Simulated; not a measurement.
# Two inputs for Li3AlH6 with potassium replacing Li

Cell: a supercell of Li3AlH6 (space group R-3) built from a structure deposited in the COD, with all atoms left at the host's positions.

```
CELL_PARAMETERS angstrom
-4.03559 -2.32995 6.34200
4.03559 -2.32995 6.34200
0.00000 4.65989 6.34200
ATOMIC_POSITIONS crystal
K 0.18795 0.87715 0.37155
Li 0.68795 0.37715 0.87155
Li 0.37155 0.18795 0.87715
Li 0.87155 0.68795 0.37715
Li 0.87715 0.37155 0.18795
Li 0.37715 0.87155 0.68795
Li 0.31205 0.62285 0.12845
Li 0.81205 0.12285 0.62845
Li 0.12845 0.31205 0.62285
Li 0.62845 0.81205 0.12285
Li 0.62285 0.12845 0.31205
Li 0.12285 0.62845 0.81205
Al 0.25000 0.25000 0.25000
Al 0.75000 0.75000 0.75000
Al 0.00000 0.00000 0.00000
Al 0.50000 0.50000 0.50000
H 0.71705 0.57795 0.35605
H 0.21705 0.07795 0.85605
H 0.35605 0.71705 0.57795
H 0.85605 0.21705 0.07795
H 0.57795 0.35605 0.71705
H 0.07795 0.85605 0.21705
H 0.78295 0.92205 0.14395
H 0.28295 0.42205 0.64395
H 0.14395 0.78295 0.92205
H 0.64395 0.28295 0.42205
H 0.92205 0.14395 0.78295
H 0.42205 0.64395 0.28295
H 0.03680 0.17120 0.37700
H 0.53680 0.67120 0.87700
H 0.37700 0.03680 0.17120
H 0.87700 0.53680 0.67120
H 0.17120 0.37700 0.03680
H 0.67120 0.87700 0.53680
H 0.46320 0.32880 0.12300
H 0.96320 0.82880 0.62300
H 0.12300 0.46320 0.32880
H 0.62300 0.96320 0.82880
H 0.32880 0.12300 0.46320
H 0.82880 0.62300 0.96320
```

Atom numbers follow the list; atoms alike are taken as one site, whose name carries the number of the first.

Reference run. Method: Kohn–Sham DFT, PBE, plane waves and PAW, scalar-relativistic, 420 eV cutoff, Γ-centred 3×3×3 k-points, Fermi–Dirac smearing 0.01 eV.

Task: The input is changed as follows: `hamiltonian.xc`: pbe → rpbe; `scf.occupations.width`: 0.01 → not typed; `scf.occupations.method`: fermi_dirac → tetrahedron. What happens to V_zz (10²¹ V/m²) and η?

Result: 

| site | atom | V_zz reference | η reference | V_zz changed | η changed |
| --- | --- | --- | --- | --- | --- |
| K | 1 | -2.07 | 0.24 | -1.99 | 0.23 |
| Al13 | 13 | -0.63 | 0.04 | -0.62 | 0.04 |
| Al14 | 14 | -0.48 | 0.60 | -0.49 | 0.60 |
| Al15 | 15 | 0.61 | 0.80 | 0.60 | 0.81 |
| Al16 | 16 | 0.72 | 0.67 | 0.70 | 0.65 |
| H22 | 22 | 0.71 | 0.18 | 0.72 | 0.18 |
| H30 | 30 | 0.64 | 0.19 | 0.64 | 0.19 |
| H31 | 31 | 0.52 | 0.70 | 0.53 | 0.70 |
| H36 | 36 | 0.74 | 0.10 | 0.75 | 0.10 |
| H37 | 37 | 0.64 | 0.18 | 0.65 | 0.18 |
| H38 | 38 | 0.64 | 0.19 | 0.65 | 0.19 |
| H40 | 40 | 0.64 | 0.19 | 0.65 | 0.19 |

The largest change of V_zz is on K, from -2.07 to -1.99. In per cent, |V_zz| changes by -4 on K, -3 to 0 on Al, +1 on H (all sites that start above 0.5). The table leaves out 28 of the 40 sites, with |V_zz| up to 0.65; their tensors move by 0.01 at most along any direction. The statements above cover all sites. The gap of 3.5 eV is far wider than the smearing, so the levels stay full or empty whatever the smearing's form; with a small gap this would fail. SCF iterations: 6 and 7. New warnings: band table not solved further, tetrahedron derivatives may miss energy slope.

On the reference run: The defect repeats with the cell of 40 atoms, so it feels its images: sites between two images don't show the values beside a lone defect, and zeros or small values of η there can come from the images' arrangement. Al, H and Li carry a gradient in the pure host already, so the values there aren't the defect's effect alone. With these PAW files V_zz is typically within 2 to 3 % of all-electron values, but misses above 10 % occur on Li. The neighbours have not yet relaxed around the defect (largest force 2.3 eV/Å), so a real crystal will differ.

Time and hardware: of two timed runs behind this (inputs of 40 atoms), the shorter took 48 s of wall time and the longer 60 s, on one thread of Arm Neoverse V2. Launch command: `dft run input.yaml --threads 1 --pin off --max-ram 2560MiB --backend cpu --events-out ev --progress --plain --runs-dir out`. The machines were shared with other jobs. The program was a development build.
